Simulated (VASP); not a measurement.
# Mg3ZnO4 (Pm-3m) in VASP: single point with PBEsol

Aim: the single point of Mg3ZnO4 with PBEsol.

Everything below comes from runs of VASP 6.6.1. Logs are shortened: lines on timing, memory, paths and dates and some standing lists are left out, and cuts for length are marked.

### Step 1. Starting point

Symmetry: Pm-3m, No. 221, cubic system. The conventional cell has a = 4.280 Å, b = 4.280 Å, c = 4.280 Å, α = 90.00°, β = 90.00°, γ = 90.00°. Around Mg (site symmetry 4/mmm) lie 6 O at 2.14 Å. Zn (site symmetry m-3m) has 6 O at 2.14 Å as nearest neighbours. O (site symmetry 4/mmm) has 4 Mg at 2.14 Å and 2 Zn at 2.14 Å as nearest neighbours. Around O (site symmetry m-3m) lie 6 Mg at 2.14 Å.

The cell comes from a database or a generator and needn't be the stable form of this composition.

### Step 2. Single point, PBEsol

Input file INCAR:

```
PREC = Accurate
ENCUT = 520
EDIFF = 1E-6
ISMEAR = 0
SIGMA = 0.05
LREAL = False
LASPH = True
NELM = 100
ALGO = Normal
ISIF = 2
LWAVE = False
LCHARG = True
GGA = PS
LELF = True
LVHAR = True
NBANDS = 31
```

Input file KPOINTS:

```
Automatic mesh
0
Gamma
  6 6 6
```

Input file POSCAR:

```
Mg3ZnO4
1.0
    4.2800777500      0.0000000000      0.0000000000
    0.0000000000      4.2800777500      0.0000000000
    0.0000000000      0.0000000000      4.2800777500
Mg Zn O
3 1 4
Direct
    0.0000000000      0.5000000000      0.5000000000
    0.5000000000      0.0000000000      0.5000000000
    0.5000000000      0.5000000000      0.0000000000
    0.0000000000      0.0000000000      0.0000000000
    0.5000000000      0.0000000000      0.0000000000
    0.5000000000      0.5000000000      0.5000000000
    0.0000000000      0.0000000000      0.5000000000
    0.0000000000      0.5000000000      0.0000000000
```

Potentials or basis: VASP PAW PBE potentials, release 64 (Mg, Zn, O).

Run with:

```sh
cat potpaw_PBE.64/Mg/POTCAR potpaw_PBE.64/Zn/POTCAR potpaw_PBE.64/O/POTCAR > POTCAR
mpirun -np 1 vasp_std > vasp.out
```

OUTCAR:

```text
PREC = Accurate
   ENCUT = 520
   EDIFF = 1E-6
   ISMEAR = 0
   LREAL = False
   LASPH = True
   NELM = 100
   ISIF = 2
   GGA = PS

 ion  position               nearest neighbor table
   1  0.000  0.500  0.500-   6 2.14   7 2.14   8 2.14   8 2.14   7 2.14   6 2.14   3 3.03   4 3.03
                             2 3.03   2 3.03   4 3.03   3 3.03   4 3.03   2 3.03   3 3.03   4 3.03
   2  0.500  0.000  0.500-   5 2.14   6 2.14   7 2.14   5 2.14   6 2.14   7 2.14   3 3.03   4 3.03
                             1 3.03   1 3.03   3 3.03   3 3.03   3 3.03   1 3.03   4 3.03   4 3.03
   3  0.500  0.500  0.000-   5 2.14   6 2.14   8 2.14   6 2.14   5 2.14   8 2.14   1 3.03   2 3.03
                             1 3.03   2 3.03   4 3.03   2 3.03   2 3.03   1 3.03   4 3.03   4 3.03
   4  0.000  0.000  0.000-   5 2.14   7 2.14   8 2.14   7 2.14   8 2.14   5 2.14   1 3.03   2 3.03
                             1 3.03   1 3.03   3 3.03   2 3.03   1 3.03   2 3.03   3 3.03   3 3.03
   5  0.500  0.000  0.000-   2 2.14   3 2.14   4 2.14   2 2.14   3 2.14   4 2.14
   6  0.500  0.500  0.500-   1 2.14   2 2.14   3 2.14   3 2.14   2 2.14   1 2.14
   7  0.000  0.000  0.500-   1 2.14   2 2.14   4 2.14   4 2.14   1 2.14   2 2.14
   8  0.000  0.500  0.000-   1 2.14   3 2.14   4 2.14   1 2.14   4 2.14   3 2.14

  LATTYP: Found a simple cubic cell.
 ALAT       =     4.2800777500

  Lattice vectors:

 A1 = (   4.2800777500,   0.0000000000,   0.0000000000)
 A2 = (   0.0000000000,   4.2800777500,   0.0000000000)
 A3 = (   0.0000000000,   0.0000000000,   4.2800777500)

Analysis of symmetry for initial positions (statically):
=====================================================================
 Subroutine PRICEL returns:
 Original cell was already a primitive cell.

 Routine SETGRP: Setting up the symmetry group for a
 simple cubic supercell.

 Subroutine GETGRP returns: Found 48 space group operations
 (whereof 48 operations were pure point group operations)
 out of a pool of 48 trial point group operations.

The static configuration has the point symmetry O_h .

Analysis of symmetry for dynamics (positions and initial velocities):
=====================================================================
 Subroutine PRICEL returns:
 Original cell was already a primitive cell.

 Routine SETGRP: Setting up the symmetry group for a
 simple cubic supercell.

 Subroutine GETGRP returns: Found 48 space group operations
 (whereof 48 operations were pure point group operations)
 out of a pool of 48 trial point group operations.

The dynamic configuration has the point symmetry O_h .

 Subroutine INISYM returns: Found 48 space group operations
 (whereof 48 operations are pure point group operations),
 and found     1 'primitive' translations

----------------------------------------------------------------------------------------

                                     Primitive cell

  volume of cell :      78.4070

  direct lattice vectors                    reciprocal lattice vectors
     4.280077750  0.000000000  0.000000000     0.233640616  0.000000000  0.000000000
     0.000000000  4.280077750  0.000000000     0.000000000  0.233640616  0.000000000
     0.000000000  0.000000000  4.280077750     0.000000000  0.000000000  0.233640616

  length of vectors
     4.280077750  4.280077750  4.280077750     0.233640616  0.233640616  0.233640616

  position of ions in fractional coordinates (direct lattice)
     0.000000000  0.500000000  0.500000000
     0.500000000  0.000000000  0.500000000
     0.500000000  0.500000000  0.000000000
     0.000000000  0.000000000  0.000000000
     0.500000000  0.000000000  0.000000000
     0.500000000  0.500000000  0.500000000
     0.000000000  0.000000000  0.500000000
     0.000000000  0.500000000  0.000000000

  ion indices of the primitive-cell ions
   primitive index   ion index
                 1           1
                 2           2
                 3           3
                 4           4
                 5           5
                 6           6
                 7           7
                 8           8

----------------------------------------------------------------------------------------

 KPOINTS: Automatic mesh

Automatic generation of k-mesh.
 Grid dimensions read from file:
 generate k-points for:    6    6    6

 Generating k-lattice:

  Cartesian coordinates                     Fractional coordinates (reciprocal lattice)
     0.038940103  0.000000000  0.000000000     0.166666667  0.000000000  0.000000000
     0.000000000  0.038940103  0.000000000     0.000000000  0.166666667  0.000000000
     0.000000000  0.000000000  0.038940103     0.000000000  0.000000000  0.166666667

  Length of vectors
     0.038940103  0.038940103  0.038940103

  Shift w.r.t. Gamma in fractional coordinates (k-lattice)
     0.000000000  0.000000000  0.000000000

 Subroutine IBZKPT returns following result:
 ===========================================

 Found     20 irreducible k-points:

 Following reciprocal coordinates:
            Coordinates               Weight
  0.000000  0.000000  0.000000      1.000000
  0.166667  0.000000  0.000000      6.000000
  0.333333  0.000000  0.000000      6.000000
  0.500000  0.000000  0.000000      3.000000
  0.166667  0.166667  0.000000     12.000000
  0.333333  0.166667  0.000000     24.000000
[... 12 lines left out ...]
  0.500000  0.500000  0.333333      6.000000
  0.500000  0.500000  0.500000      1.000000
   k-points           NKPTS =     20   k-points in BZ     NKDIM =     20   number of bands    NBANDS=     31
   number of dos      NEDOS =    301   number of ions     NIONS =      8
   total plane-waves  NPLWV =  32768
   dimension x,y,z NGX =    32 NGY =   32 NGZ =   32
   dimension x,y,z NGXF=    64 NGYF=   64 NGZF=   64
   ions per type =               3   1   4
   NGX,Y,Z   is equivalent  to a cutoff of  12.43, 12.43, 12.43 a.u.
   NGXF,Y,Z  is equivalent  to a cutoff of  24.86, 24.86, 24.86 a.u.
 SYSTEM =  unknown system
   PREC   = accura    normal or accurate (medium, high low for compatibility)
   ISTART =      0    job   : 0-new  1-cont  2-samecut
   ICHARG =      2    charge: 1-file 2-atom 10-const
   ISPIN  =      1    spin polarized calculation?
   LNONCOLLINEAR =      F non collinear calculations
   LSORBIT =      F    spin-orbit coupling
   LASPH  =      T    aspherical Exc in radial PAW
   ENCUT  =  520.0 eV  38.22 Ry    6.18 a.u.   7.96  7.96  7.96*2*pi/ulx,y,z
   NELM   =    100;   NELMIN=  2; NELMDL= -5     # of ELM steps
   EDIFF  = 0.1E-05   stopping-criterion for ELM
   LREAL  =      F    real-space projection
   EDIFFG = 0.1E-04   stopping-criterion for IOM
   NSW    =      0    number of steps for IOM
   IBRION =     -1    ionic relax: 0-MD 1-quasi-New 2-CG
   NFREE  =      0    steps in history (QN), initial steepest desc. (CG)
   ISIF   =      2    stress and relaxation
   ISYM   =      2    0-nonsym 1-usesym 2-fastsym
   POTIM  = 0.5000    time-step for ionic-motion
   TEBEG  =    0.0;   TEEND  =   0.0 temperature during run
   PSTRESS=    0.0 pullay stress
   NELECT =      42.0000    total number of electrons
   NUPDOWN=      -1.0000    fix difference up-down
   EMIN   =  10.00;   EMAX   =-10.00  energy-range for DOS
   EFERMI =   0.00;   METHOD = LEGACY
   ISMEAR =     0;   SIGMA  =   0.05  broadening in eV -4-tet -1-fermi 0-gaus
   EFERMI_NEDOS =   21; number of points for ismear=-14 and -15
   IALGO  =     38    algorithm
   IMIX   =      4    mixing-type and parameters
     AMIX     =   0.40;   BMIX     =  1.00
     AMIX_MAG =   1.60;   BMIX_MAG =  1.00
  volume/ion in A,a.u.               =       9.80        66.14
  Fermi-wavevector in a.u.,A,eV,Ry     =   1.329555  2.512494 24.051239  1.767716
  Thomas-Fermi vector in A             =   2.458708
   LORBIT       =      0    0 simple, 1 ext, 2 COOP (PROOUT), +10 PAW based schemes
   GGA     = PS    functional components
   LHFCALC =     F    Hartree Fock is set to
   AEXX    =    0.0000 exact exchange contribution
   IVDW    =     0    specifies the selected vdW correction
   LEPSILON=     F    determine dielectric tensor
   LRPA    =     F    only Hartree local field effects (RPA)
 non-spin polarized calculation
 Gauss-broadening in eV      SIGMA  =   0.05
  energy-cutoff  :      520.00
  volume of cell :       78.41
 maximum number of plane-waves:      2176
 NGX is ok and might be reduce to    32
   NGX = 15   NGY = 15   NGZ = 15

 number of electron      42.0000012 magnetization

 Free energy of the ion-electron system (eV)
  ---------------------------------------------------
  ext. energy  EPLUGINS =         0.00000000
  ---------------------------------------------------
  free energy    TOTEN  =       -47.02380608 eV

  energy without entropy =      -47.02380608  energy(sigma->0) =      -47.02380608

 E-fermi :   3.7115     XC(G=0): -11.4436

 val. band max:        3.3947591156   @ k =   0.5000   0.5000   0.5000
 cond. band min:       5.3982341023   @ k =   0.0000   0.0000   0.0000
 fundamental gap:      2.0034749867
 Fermi energy:         3.7114920644

 k-point     1 :       0.0000    0.0000    0.0000
  band No.  band energies     occupation
      1     -14.6881      2.00000
      2     -13.2635      2.00000
      3     -13.2635      2.00000
      4     -13.1175      2.00000
      5      -1.7173      2.00000
      6      -1.7173      2.00000
[... 23 lines left out ...]
     30      14.6218      0.00000
     31      14.6218      0.00000

 k-point     2 :       0.1667    0.0000    0.0000
  band No.  band energies     occupation
      1     -14.5932      2.00000
      2     -13.3355      2.00000
      3     -13.2522      2.00000
      4     -13.1249      2.00000
      5      -1.9393      2.00000
      6      -1.7411      2.00000
[... 604 lines left out ...]
 k-point    20 :       0.5000    0.5000    0.5000
  band No.  band energies     occupation
      1     -13.4714      2.00000
      2     -13.4714      2.00000
      3     -13.4714      2.00000
      4     -13.3042      2.00000
      5      -3.2449      2.00000
      6      -2.7040      2.00000
[... 23 lines left out ...]
     30      16.7877      0.00000
     31      16.7877      0.00000

------------------------ aborting loop because EDIFF is reached ----------------------------------------

  FORCE on cell =-STRESS in cart. coord.  units (eV):
  Direction    XX          YY          ZZ          XY          YZ          ZX
  --------------------------------------------------------------------------------------
  -------------------------------------------------------------------------------------
  Total       -2.8037498     -2.8037498     -2.8037498      0.0000000     -0.0000000      0.0000000
  in kB      -57.2921152    -57.2921152    -57.2921152      0.0000000     -0.0000000      0.0000000
  external PRESSURE =     -57.2921152 kB  Pullay stress =       0.0000000 kB

 VOLUME and BASIS-vectors are now :
 -----------------------------------------------------------------------------
  energy-cutoff  :      520.00
  volume of cell :       78.41
      direct lattice vectors                 reciprocal lattice vectors
     4.280077750  0.000000000  0.000000000     0.233640616  0.000000000  0.000000000
     0.000000000  4.280077750  0.000000000     0.000000000  0.233640616  0.000000000
     0.000000000  0.000000000  4.280077750     0.000000000  0.000000000  0.233640616

 POSITION                                       TOTAL-FORCE (eV/Angst)
 -----------------------------------------------------------------------------------
      0.00000      2.14004      2.14004         0.000000      0.000000      0.000000
      2.14004      0.00000      2.14004         0.000000      0.000000      0.000000
      2.14004      2.14004      0.00000         0.000000      0.000000      0.000000
      0.00000      0.00000      0.00000         0.000000      0.000000      0.000000
      2.14004      0.00000      0.00000         0.000000      0.000000      0.000000
      2.14004      2.14004      2.14004         0.000000      0.000000      0.000000
      0.00000      0.00000      2.14004         0.000000      0.000000      0.000000
      0.00000      2.14004      0.00000         0.000000      0.000000      0.000000
 -----------------------------------------------------------------------------------
    total drift:                                0.000000      0.000000     -0.000000

  FREE ENERGIE OF THE ION-ELECTRON SYSTEM (eV)
  ---------------------------------------------------
  free  energy   TOTEN  =       -47.0238060791 eV

  energy  without entropy=      -47.0238060791  energy(sigma->0) =      -47.02380608
```

Run time: 33 s. Hardware: 1 thread of Intel Xeon Platinum 8488C (Sapphire Rapids), shared host; peak memory 0.19 GiB.

What came out:

```yaml
Free_energy: -47.0238 eV
Pressure: -5.7 GPa
Band_gap_on_the_k_mesh: 2.00 eV, indirect (least direct gap 3.04 eV)
```

Levels at points of the mesh, in eV from the valence-band top:
```tsv
k point	band 19	band 20	band 21	band 22	band 23	band 24
(0.00, 0.00, 0.00)	-1.04	-1.04	-1.04	2.00	5.73	8.47
(0.50, 0.00, 0.00)	-1.86	-1.54	-1.54	5.29	6.48	8.96
(0.50, 0.50, 0.00)	-1.60	-1.60	0.00	7.04	7.51	7.51
(0.50, 0.50, 0.50)	-1.40	0.00	0.00	6.00	6.00	6.00
```

Caveat: the PAW data sets were made with another functional, which shifts forces and pressure a little. A k mesh can miss the band edges.
